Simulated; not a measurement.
A plane-wave DFT run (scalar-relativistic PAW potentials unless the input names others): input and command.

```yaml
crystal:
  lattice:
    - [0.0, 2.8331200468, 2.9181136482]
    - [2.8331200468, 0.0, 2.9181136482]
    - [2.8331200468, 2.8331200468, 0.0]
  atoms:
    - { symbol: Mg, position: [0.0, 0.0, 0.0] }
    - { symbol: S, position: [0.75, 0.75, 0.75] }
basis:
  ecutwfc: "40 Ry/bohr"
kpoints:
  mp_grid: { grid: [8, 8, 8] }
hamiltonian:
  xc: lda
scf:
  occupations: { method: gaussian, width: 0.05 }
  max_iter: 100
output:
  forces: true
  eigenvalues: true
  stress: true
```

```bash
dft run input.yaml --threads 1 --pin off --max-ram 1228MiB --backend cpu --events-out ev --progress --plain --runs-dir out
```

**Question.** Will this input run?

**Answer.** The program refuses it, because of a cutoff in the wrong unit (basis.ecutwfc: 420 → "40 Ry/bohr"). With the sound run's settings it is accepted.

Abridged log:
```
Error: YAML parse error: error: line 10 column 12: unknown unit factor `Ry/bohr`
  --> <input>:10:12
   |
 8 |     - { symbol: S, position: [0.75, 0.75, 0.75] }
 9 | basis:
10 |   ecutwfc: "40 Ry/bohr"
   |            ^ unknown unit factor `Ry/bohr`
11 | kpoints:
12 |   mp_grid: { grid: [8, 8, 8] }
   |
```